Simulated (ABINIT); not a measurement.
GaAs:

```
CELL_PARAMETERS angstrom
3.99359 0.00000 0.00000
-1.99680 3.45855 0.00000
0.00000 0.00000 6.58611
ATOMIC_POSITIONS crystal
As 0.66667 0.33333 0.87402
As 0.33333 0.66667 0.37402
Ga 0.66667 0.33333 0.49998
Ga 0.33333 0.66667 0.99998
```

Measurements of this composition are mostly on another form, of space group No. 216.

Base run:

```yaml
Program: ABINIT 10.8.3 (patched build)
Functional: LDA
Potentials_or_basis: PseudoDojo NC SR LDA v0.4.1 standard
Cutoff: 980 eV
k_mesh: 6 × 6 × 3
Occupations: fermi-dirac, width 0.05 eV
Spin: no spin polarisation
```

Its results: band gap on the k mesh 0.23 eV, direct; largest force 0.004 eV/Å.

**Question.** The run is repeated on the same cell with these changes: functional from LDA to PBEsol; potentials or basis from PseudoDojo NC SR LDA v0.4.1 standard to PseudoDojo NC SR PBEsol v0.4.1 standard; cutoff from 980 eV to 1034 eV. What comes out?

**Answer.** Band gap on the k mesh 0.39 eV, direct; largest force 0.010 eV/Å.

Wall times with 4 atoms in the input: PBEsol single point, 39 s on 4 MPI ranks of Intel Xeon 6975P-C (Granite Rapids); LDA single point, 2.6 min on one thread of Arm Neoverse V1. This isn't a like-for-like benchmark. The hosts were shared with other jobs, which can slow a run.
